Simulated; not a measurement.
Runs of the program on LaP. Symmetry: Fm-3m, No. 225, cubic system. The conventional cell has a = 6.025 Å, b = 6.025 Å, c = 6.025 Å, α = 90.00°, β = 90.00°, γ = 90.00°. La (site symmetry m-3m) has 6 P at 3.01 Å as nearest neighbours. P (site symmetry m-3m) has 6 La at 3.01 Å as nearest neighbours.

| task | level | cutoff (eV) | pressure (GPa) | V0 of scaled cells (Å³/atom) | B0 (GPa) |
| --- | --- | --- | --- | --- | --- |
| band structure | PBEsol | 152 | (b) | - | - |
| equation of state | LDA | - | - | (a) | 81 |
| band structure | LDA | 151 | -3.2 | - | - |
| equation of state | PBEsol | - | - | 26.72 | (c) |
| equation of state | r2SCAN | - | - | 27.99 | 76 |

Alike in all rows: potentials or basis all-electron LAPW, scalar-relativistic; no spin polarisation; cell as given; k mesh 8 × 8 × 8; smearing fermi-dirac 0.05 eV; basis error allowed 0.001 eV/atom.

**Question.** Fill in the values left out.

**Answer.** (a) 26.19; (b) -1.7; (c) 77.

Timing: 5 timed runs behind this (inputs of 2 atoms) took 4.5 to 25 s of wall time each (median 18 s), on 2 threads of AMD EPYC 7R43 (Zen 3) or Intel Xeon Platinum 8488C (Sapphire Rapids). The hosts were shared, so the times are rough. The program was a development build.
